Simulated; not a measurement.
The system is MnGe.

```
Ge Mn
1.0
     4.72500    0.00000    0.00000
     0.00000    4.72500    0.00000
     0.00000    0.00000    4.72500
Ge Mn
4 4
Direct
  0.15764 0.15764 0.15764
  0.65764 0.34236 0.84236
  0.84236 0.65764 0.34236
  0.34236 0.84236 0.65764
  0.86289 0.86289 0.86289
  0.36289 0.63711 0.13711
  0.13711 0.36289 0.63711
  0.63711 0.13711 0.36289
```

The cell is a database's computed one.

```yaml
Program: an electronic-structure code
Task: single point
Functional: PBEsol
Potentials_or_basis: built-in PAW
Cutoff: "420 eV (not typed: the program's choice for these potentials)"
k_mesh: 6 × 6 × 6
Occupations: fermi-dirac, width 0.05 eV
Spin: collinear spin, ferromagnetic start
Starting_moments: "[0.0, 0.0, 0.0, 0.0, 4.0, 4.0, 4.0, 4.0] μB"
```

On this cell: pressure -4.3 GPa; largest force 0.071 eV/Å; net moment 7.70 μB per cell; site moments Ge -0.09; Mn +2.00 μB; band gap on the k mesh none (metal or under the smearing width).

The same run follows on a disturbed copy (atoms moved at random, drawn with an rms of 0.05 Å):

```
Ge Mn
1.0
     4.72500    0.00000    0.00000
     0.00000    4.72500    0.00000
     0.00000    0.00000    4.72500
Ge Mn
4 4
Direct
  0.17122 0.16198 0.16284
  0.66017 0.34516 0.84901
  0.83797 0.65468 0.33796
  0.34182 0.83359 0.65335
  0.85863 0.85837 0.86003
  0.36150 0.63538 0.14717
  0.12776 0.35753 0.63386
  0.64380 0.12659 0.37224
```

What changes?

The energy (extrapolated to zero smearing) moves by +11.6 meV/atom; pressure -3.9 GPa; largest force 1.006 eV/Å; net moment 7.64 μB per cell; site moments Ge -0.09; Mn +2.11, +1.94, +1.95, +1.96 μB; band gap on the k mesh none (metal or under the smearing width).

Forces on the atoms (eV/Å):
```
Ge  -0.604 -0.641 -0.487
Ge  -0.195 -0.222 -0.020
Ge   0.374 -0.176  0.231
Ge  -0.186  0.103  0.393
Mn   0.369  0.300  0.222
Mn  -0.013  0.151 -0.505
Mn   0.277  0.137  0.261
Mn  -0.023  0.349 -0.096
```

Stress tensor (GPa, compression positive):
```
-3.65 -0.30 -0.48
-0.30 -3.94  0.44
-0.48  0.44 -3.99
```

Caveats: the PAW data sets come from PBE, with cores solved anew for the run's functional, which leaves a small shift of forces and pressure.

Timing: of two timed runs behind this (PBEsol single point; inputs of 8 atoms), the shorter took 45 s of wall time and the longer 3.5 min, on 4 threads of Arm Neoverse V1. Launch command: `dft run input.yaml --threads 4 --pin off --max-ram 11264MiB --backend cpu --events-out ev --progress --plain --runs-dir out`. The hosts were shared with other jobs. The program was a development build.
